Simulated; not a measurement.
# AlHO2 (database structure): how the settings move a single-point run

Aim: see which settings change the result for AlHO2 (database structure), by how much, and at what cost.

Computed with an electronic-structure code (reference: DFT PBE, plane waves, PAW, scalar-relativistic, no spin polarisation, unless a step's input says otherwise).

### 1 The structure to begin with

It takes space group Pmn2_1 (No. 31, orthorhombic). The conventional cell has a = 2.808 Å, b = 4.188 Å, c = 4.675 Å, α = 90.00°, β = 90.00°, γ = 90.00°. Al (site symmetry m) has 6 O at 1.85 to 2.02 Å as nearest neighbours. O (site symmetry m) is surrounded by 1 H at 1.72 Å and 3 Al at 1.85 Å. O (site symmetry m) is surrounded by 1 H at 0.81 Å. H (site symmetry m) is surrounded by 1 O at 0.81 Å.

Structure file:

```xyz
8
Lattice="4.6745 0.0000 0.0000 0.0000 4.1878 0.0000 0.0000 0.0000 2.8085" Properties=species:S:1:pos:R:3 pbc="T T T"
Al    0.0000    1.1496    0.0000
Al    2.3373    3.0382    1.4042
O     1.5987    2.0876    0.0000
O     3.9359    2.1002    1.4042
O     3.0178    4.1843    0.0000
O     0.6806    0.0035    1.4042
H     2.5570    0.6575    0.0000
H     0.2197    3.5303    1.4042
```

### 2 Baseline

The input, input.yaml:

```yaml
crystal:
  lattice:
    - [4.67450396, 0.0, 0.0]
    - [0.0, 4.18779137, 0.0]
    - [0.0, 0.0, 2.80849134]
  atoms:
    - { symbol: Al, position: [0.0, 0.27452, 0.0] }
    - { symbol: Al, position: [0.5, 0.72548, 0.5] }
    - { symbol: O, position: [0.342, 0.4985, 0.0] }
    - { symbol: O, position: [0.842, 0.5015, 0.5] }
    - { symbol: O, position: [0.64559, 0.99916, 0.0] }
    - { symbol: O, position: [0.14559, 0.00084, 0.5] }
    - { symbol: H, position: [0.547, 0.157, 0.0] }
    - { symbol: H, position: [0.047, 0.843, 0.5] }
  symmetry: { tolerance: 0.0003 }
kpoints:
  mp_grid: { grid: [4, 4, 6], shift: [0, 0, 0] }
magnetization:
  spin_polarized: false
scf:
  occupations: { method: fermi_dirac }
hamiltonian:
  pseudopotentials: { kind: paw }
  xc: pbe
basis:
  ecutwfc: 420
output:
  forces: true
  stress: true
  eigenvalues: true
```

Run with:

```
$ dft run input.yaml --threads 1 --pin off --max-ram 2560MiB --backend cpu --events-out ev --progress --plain --runs-dir out
```

The log of the run, shortened:

```text
Warning: RAYON_NUM_THREADS=1 ignored (pool sized by the plan → 1); use --threads N
[...]
Pseudopotentials: kind: paw
Pseudopotential: Al, paw, valence charge 3, recommended cutoff 420 eV (normal), Al.paw
Pseudopotential: O, paw, valence charge 6, recommended cutoff 420 eV (normal), O.paw
Pseudopotential: H, paw, valence charge 1, recommended cutoff 420 eV (normal), H.paw
Functional definition: PBE
[...]
Crystal: 8 atoms, lattice volume = 54.979 Å³
Basis set: ecut = 420 eV, 1083 PW (Γ), exchange–correlation on 64×60×40 points (8 copies of the dense FFT grid, shifted against one another)
Bands: 24, of which v1, the nominal top of the filled ones, is band 16 counted from 1 (15 counted from 0)
Symmetry: 4 space group operations
Space group: Pmn21 (ITA 31), of the structure as read, at distance tolerance 1.1e-3 Å
k-points: 36 of 96 (time reversal used)
[...]
SCF iter   1: F=—  HF=-3381.936187 eV  |F-HF|=—  |Δ(HF+E_count)|=         —  Δρ=3.31e-3  dr2=3.30e-3  ethr=1.77e-3  ⟨swp⟩=5.6  Hψ=4417  notcnv=0
[...]
SCF iter   6: F=-3381.929939 eV  HF=-3381.929939 eV  |F-HF|=7.85e-10  |Δ(HF+E_count)|=   1.54e-8  Δρ=3.20e-6  dr2=2.49e-9  ethr=2.60e-10  ⟨swp⟩=7.4  Hψ=4226  notcnv=0
[...]
SCF converged after 6 iterations
Free energy (F): -3381.929939 eV
[...]
E sigma→0 (E₀):  -3381.929939 eV
Fermi energy:    10.637899 eV
[...]
--- Forces (eV/Å), atoms counted from 1 ---
  atom   1  Al     0.28264466     1.41971692    -0.00000000
  atom   2  Al     0.28264466    -1.41971692    -0.00000000
  atom   3  O     -0.21601452     0.42934752     0.00000000
  atom   4  O     -0.21601452    -0.42934752     0.00000000
  atom   5  O      8.75345613   -12.09358674    -0.00000000
  atom   6  O      8.75345613    12.09358674    -0.00000000
  atom   7  H     -8.82007868    12.48746781     0.00000000
  atom   8  H     -8.82007868   -12.48746781     0.00000000
[...]
--- Stress (GPa, compression-positive) ---
       35.770837       0.000000      -0.000000
        0.000000      62.188924       0.000000
       -0.000000       0.000000      12.288806
  P = ⅓ Tr σ = 36.7495 GPa (367.495 kbar)
--- Band table (eV; the first three rows and the last of 36) ---
  k-point 0: bands = ["-14.5054", "-13.2380", "-9.8898", "-9.0297", "-1.4826", "0.2061", "0.4673", "2.7294", "3.9388", "4.4106", "4.7107", "5.1437", "6.1328", "6.5510", "6.8611", "7.5761", "13.4631", "16.3446", "16.5769", "18.0818", "19.6510", "21.0455", "21.7019"]
[...]
```

It took 2 s on 1 thread of Intel Xeon 6975P-C (Granite Rapids), shared host; peak memory 0.39 GiB.

### 3 Changing settings: mp_grid.grid [1, 1, 2]

input.yaml, as its differences from that of step 2:

```diff
@@ -16,3 +16,3 @@
 kpoints:
-  mp_grid: { grid: [4, 4, 6], shift: [0, 0, 0] }
+  mp_grid: { grid: [1, 1, 2], shift: [0, 0, 0] }
 magnetization:
```

Run with:

```
$ dft run input.yaml --threads 1 --pin off --max-ram 2560MiB --backend cpu --events-out ev --progress --plain --runs-dir out
```

The log of the run, shortened:

```text
Warning: RAYON_NUM_THREADS=1 ignored (pool sized by the plan → 1); use --threads N
[...]
Pseudopotentials: kind: paw
Pseudopotential: Al, paw, valence charge 3, recommended cutoff 420 eV (normal), Al.paw
Pseudopotential: O, paw, valence charge 6, recommended cutoff 420 eV (normal), O.paw
Pseudopotential: H, paw, valence charge 1, recommended cutoff 420 eV (normal), H.paw
Functional definition: PBE
[...]
Crystal: 8 atoms, lattice volume = 54.979 Å³
Basis set: ecut = 420 eV, 1083 PW (Γ), exchange–correlation on 64×60×40 points (8 copies of the dense FFT grid, shifted against one another)
Bands: 24, of which v1, the nominal top of the filled ones, is band 16 counted from 1 (15 counted from 0)
Symmetry: 4 space group operations
Space group: Pmn21 (ITA 31), of the structure as read, at distance tolerance 1.1e-3 Å
k-points: 2
[...]
SCF iter   6: F=-3381.855991 eV  HF=-3381.855991 eV  |F-HF|=2.23e-10  |Δ(HF+E_count)|=   1.94e-8  Δρ=2.70e-6  dr2=1.80e-9  ethr=3.13e-10  ⟨swp⟩=8.0  Hψ=202  notcnv=0
[...]
SCF converged after 6 iterations
Free energy (F): -3381.855991 eV
[...]
E sigma→0 (E₀):  -3381.855991 eV
Fermi energy:    10.545301 eV
[...]
--- Forces (eV/Å), atoms counted from 1 ---
  atom   1  Al     0.25633224     1.53891472    -0.00000000
  atom   2  Al     0.25633224    -1.53891472    -0.00000000
  atom   3  O     -0.33211722     0.48773373     0.00000000
  atom   4  O     -0.33211722    -0.48773373     0.00000000
  atom   5  O      8.97758455   -12.16270006    -0.00000000
  atom   6  O      8.97758455    12.16270006    -0.00000000
  atom   7  H     -8.90178408    12.67630937     0.00000000
  atom   8  H     -8.90178408   -12.67630937     0.00000000
[...]
--- Stress (GPa, compression-positive) ---
       24.668874       0.000000      -0.000000
        0.000000      58.859909       0.000000
       -0.000000       0.000000      16.150842
  P = ⅓ Tr σ = 33.2265 GPa (332.265 kbar)
--- Band table (eV) ---
[... band rows left out ...]
[...]
```

Run time: 0.35 s. Hardware: 1 thread of Intel Xeon 6975P-C (Granite Rapids), shared host; peak memory 0.32 GiB.

Changing the k-point mesh moves the energy by +9.2 meV/atom, and the pressure goes from 36.7 to 33.2 GPa, the gap on the mesh goes from 5.78 to 5.86 eV and the largest force goes from 15.29 to 15.49 eV/Å. Sampling errors of the energy have no fixed sign. A gap read on a mesh depends on which points the mesh holds, and a coarse mesh shifts the density too. Cost: 0.35 s against 2 s. These settings are too coarse to quote as the system's properties.

### 4 Changed: occupations.method tetrahedron_uncorrected

input.yaml, as its differences from that of step 2:

```diff
@@ -20,3 +20,3 @@
 scf:
-  occupations: { method: fermi_dirac }
+  occupations: { method: tetrahedron_uncorrected }
 hamiltonian:
```

Run with:

```
$ dft run input.yaml --threads 1 --pin off --max-ram 2560MiB --backend cpu --events-out ev --progress --plain --runs-dir out
```

The log of the run, shortened:

```text
Warning: RAYON_NUM_THREADS=1 ignored (pool sized by the plan → 1); use --threads N
band count auto-derived: 25 (N_el = 32.0; filled up to band 16; 24 by the electrons, moments and atoms)
[...]
Pseudopotentials: kind: paw
Pseudopotential: Al, paw, valence charge 3, recommended cutoff 420 eV (normal), Al.paw
Pseudopotential: O, paw, valence charge 6, recommended cutoff 420 eV (normal), O.paw
Pseudopotential: H, paw, valence charge 1, recommended cutoff 420 eV (normal), H.paw
Functional definition: PBE
[...]
Crystal: 8 atoms, lattice volume = 54.979 Å³
Basis set: ecut = 420 eV, 1083 PW (Γ), exchange–correlation on 64×60×40 points (8 copies of the dense FFT grid, shifted against one another)
Bands: 25, of which v1, the nominal top of the filled ones, is band 16 counted from 1 (15 counted from 0)
Symmetry: 4 space group operations
[...]
SCF converged after 6 iterations
Free energy (F): -3381.929939 eV
[...]
E sigma→0 (E₀):  -3381.929939 eV
Fermi energy:    7.685285 eV
[...]
--- Forces (eV/Å), atoms counted from 1 ---
  atom   1  Al     0.28263428     1.41972408    -0.00000000
  atom   2  Al     0.28263428    -1.41972408    -0.00000000
  atom   3  O     -0.21598629     0.42932965     0.00000000
  atom   4  O     -0.21598629    -0.42932965     0.00000000
  atom   5  O      8.75341105   -12.09356606    -0.00000000
  atom   6  O      8.75341105    12.09356606    -0.00000000
  atom   7  H     -8.82001074    12.48739128     0.00000000
  atom   8  H     -8.82001074   -12.48739128     0.00000000
[...]
--- Stress (GPa, compression-positive) ---
       35.771064       0.000000      -0.000000
        0.000000      62.188977       0.000000
       -0.000000       0.000000      12.289073
  P = ⅓ Tr σ = 36.7497 GPa (367.497 kbar)
--- Band table (eV; the first three rows and the last of 36) ---
[... band rows left out ...]
[...]
```

Run time: 2.2 s. Hardware: 1 thread of Intel Xeon 6975P-C (Granite Rapids), shared host; peak memory 0.36 GiB.

The changed input (smearing) leaves the energy the same to the digits printed.

### 5 Variant: occupations.method tetrahedron_uncorrected, lower_state_search standard, accuracy medium

input.yaml, as its differences from that of step 2:

```diff
@@ -20,3 +20,4 @@
 scf:
-  occupations: { method: fermi_dirac }
+  occupations: { method: tetrahedron_uncorrected }
+  lower_state_search: standard
 hamiltonian:
@@ -30 +31,2 @@
   eigenvalues: true
+accuracy: medium
```

Run with:

```
$ dft run input.yaml --threads 1 --pin off --max-ram 2560MiB --backend cpu --events-out ev --progress --plain --runs-dir out
```

The log of the run, shortened:

```text
Warning: RAYON_NUM_THREADS=1 ignored (pool sized by the plan → 1); use --threads N
band count auto-derived: 25 (N_el = 32.0; filled up to band 16; 24 by the electrons, moments and atoms)
[...]
Pseudopotentials: kind: paw
Pseudopotential: Al, paw, valence charge 3, recommended cutoff 420 eV (normal), Al.paw
Pseudopotential: O, paw, valence charge 6, recommended cutoff 420 eV (normal), O.paw
Pseudopotential: H, paw, valence charge 1, recommended cutoff 420 eV (normal), H.paw
Functional definition: PBE
[...]
Crystal: 8 atoms, lattice volume = 54.979 Å³
Basis set: ecut = 420 eV, 1083 PW (Γ), exchange–correlation on 64×60×40 points (8 copies of the dense FFT grid, shifted against one another)
Bands: 25, of which v1, the nominal top of the filled ones, is band 16 counted from 1 (15 counted from 0)
Symmetry: 4 space group operations
[...]
SCF converged after 6 iterations
Free energy (F): -3381.929939 eV
[...]
E sigma→0 (E₀):  -3381.929939 eV
Fermi energy:    7.685285 eV
[...]
--- Forces (eV/Å), atoms counted from 1 ---
  atom   1  Al     0.28263428     1.41972408    -0.00000000
  atom   2  Al     0.28263428    -1.41972408    -0.00000000
  atom   3  O     -0.21598629     0.42932965     0.00000000
  atom   4  O     -0.21598629    -0.42932965     0.00000000
  atom   5  O      8.75341105   -12.09356606    -0.00000000
  atom   6  O      8.75341105    12.09356606    -0.00000000
  atom   7  H     -8.82001074    12.48739128     0.00000000
  atom   8  H     -8.82001074   -12.48739128     0.00000000
[...]
--- Stress (GPa, compression-positive) ---
       35.771064       0.000000      -0.000000
        0.000000      62.188977       0.000000
       -0.000000       0.000000      12.289073
  P = ⅓ Tr σ = 36.7497 GPa (367.497 kbar)
--- Band table (eV; the first three rows and the last of 36) ---
[... band rows left out ...]
[...]
```

Wall time 2.4 s (1 thread of Intel Xeon 6975P-C (Granite Rapids), shared host); peak memory 0.39 GiB.

The changed input (smearing, search for lower states and accuracy level) leaves the energy the same to the digits printed.

### 6 Variant: preconditioner local_kerker

input.yaml, as its differences from that of step 2:

```diff
@@ -21,2 +21,3 @@
   occupations: { method: fermi_dirac }
+  mixing: { preconditioner: local_kerker }
 hamiltonian:
@@ -30 +31,5 @@
   eigenvalues: true
+  write_density: true
+  write_potential: true
+  elf: true
+  volumetric_format: npy
```

Run with:

```
$ dft run input.yaml --threads 1 --pin off --max-ram 2560MiB --backend cpu --events-out ev --progress --plain --runs-dir out
```

The log of the run, shortened:

```text
Warning: RAYON_NUM_THREADS=1 ignored (pool sized by the plan → 1); use --threads N
[...]
Pseudopotentials: kind: paw
Pseudopotential: Al, paw, valence charge 3, recommended cutoff 420 eV (normal), Al.paw
Pseudopotential: O, paw, valence charge 6, recommended cutoff 420 eV (normal), O.paw
Pseudopotential: H, paw, valence charge 1, recommended cutoff 420 eV (normal), H.paw
Functional definition: PBE
[...]
Crystal: 8 atoms, lattice volume = 54.979 Å³
Basis set: ecut = 420 eV, 1083 PW (Γ), exchange–correlation on 64×60×40 points (8 copies of the dense FFT grid, shifted against one another)
Bands: 24, of which v1, the nominal top of the filled ones, is band 16 counted from 1 (15 counted from 0)
Symmetry: 4 space group operations
Space group: Pmn21 (ITA 31), of the structure as read, at distance tolerance 1.1e-3 Å
k-points: 36 of 96 (time reversal used)
[...]
SCF converged after 6 iterations
Free energy (F): -3381.929939 eV
[...]
E sigma→0 (E₀):  -3381.929939 eV
Fermi energy:    10.637990 eV
[...]
--- Forces (eV/Å), atoms counted from 1 ---
  atom   1  Al     0.28264840     1.41980915    -0.00000000
  atom   2  Al     0.28264840    -1.41980915    -0.00000000
  atom   3  O     -0.21599725     0.42930753     0.00000000
  atom   4  O     -0.21599725    -0.42930753     0.00000000
  atom   5  O      8.75338539   -12.09351787    -0.00000000
  atom   6  O      8.75338539    12.09351787    -0.00000000
  atom   7  H     -8.82004724    12.48751031     0.00000000
  atom   8  H     -8.82004724   -12.48751031     0.00000000
[...]
--- Stress (GPa, compression-positive) ---
       35.771039       0.000000      -0.000000
        0.000000      62.188814       0.000000
       -0.000000       0.000000      12.289276
  P = ⅓ Tr σ = 36.7497 GPa (367.497 kbar)
--- Band table (eV; the first three rows and the last of 36) ---
[... band rows left out ...]
[...]
```

Run time: 2.9 s. Hardware: 1 thread of Intel Xeon 6975P-C (Granite Rapids), shared host; peak memory 0.39 GiB.

Energy and cycle count are those of the reference, so the change (mixing) left the result and the number of cycles as they were.

### 7 Side by side

| run | ending | energy change | pressure (GPa) | gap (eV) | force (eV/Å) | cycles | time |
| --- | --- | --- | --- | --- | --- | --- | --- |
| reference | converged | 0 | 36.7 | 5.78 | 15.29 | 6 | 2 s |
| 1: mp_grid.grid [1, 1, 2] | converged | +9.2 meV/atom | 33.2 | 5.86 | 15.49 | 6 | 0.35 s |
| 2: occupations.method tetrahedron_uncorrected | converged | 0.0 meV/atom (σ→0) | 36.7 | 5.78 | 15.29 | 6 | 2.2 s |
| 3: occupations.method tetrahedron_uncorrected, lower_state_search standard, accuracy medium | converged | 0.0 meV/atom (σ→0) | 36.7 | 5.78 | 15.29 | 6 | 2.4 s |
| 4: preconditioner local_kerker | converged | 0.0 meV/atom | 36.7 | 5.78 | 15.29 | 6 | 2.9 s |

Times don't compare one to one where runs were asked for different outputs or read a saved state (see the inputs); cycles may leave out searches for a lower state.

Residual by cycle in the longest SCF loop of each run; runs are numbered as in the table. The quantity is the density residual dr2, in eV.

| cycle | reference | run 1 | run 2 | run 3 | run 4 |
| --- | --- | --- | --- | --- | --- |
| 1 | 0.0033 | 0.0129 | 0.0032 | 0.0032 | 0.0033 |
| 2 | 5.1e-4 | 0.00255 | 4.6e-4 | 4.6e-4 | 7.9e-4 |
| 3 | 3.1e-5 | 8.6e-5 | 1.0e-4 | 1.0e-4 | 1.0e-4 |
| 4 | 1.0e-6 | 2.2e-6 | 1.4e-5 | 1.4e-5 | 8.8e-6 |
| 5 | 8.3e-8 | 1.3e-7 | 8.0e-7 | 8.0e-7 | 1.4e-6 |
| 6 | 2.5e-9 | 1.8e-9 | 4.5e-8 | 4.5e-8 | 6.5e-8 |

The structure is not at rest: the sound run finds 37 GPa, so these are no properties of the relaxed crystal. 

The gaps are Kohn-Sham values of a semilocal functional, not quasiparticle or optical gaps. Such gaps usually fall short of the measured ones.
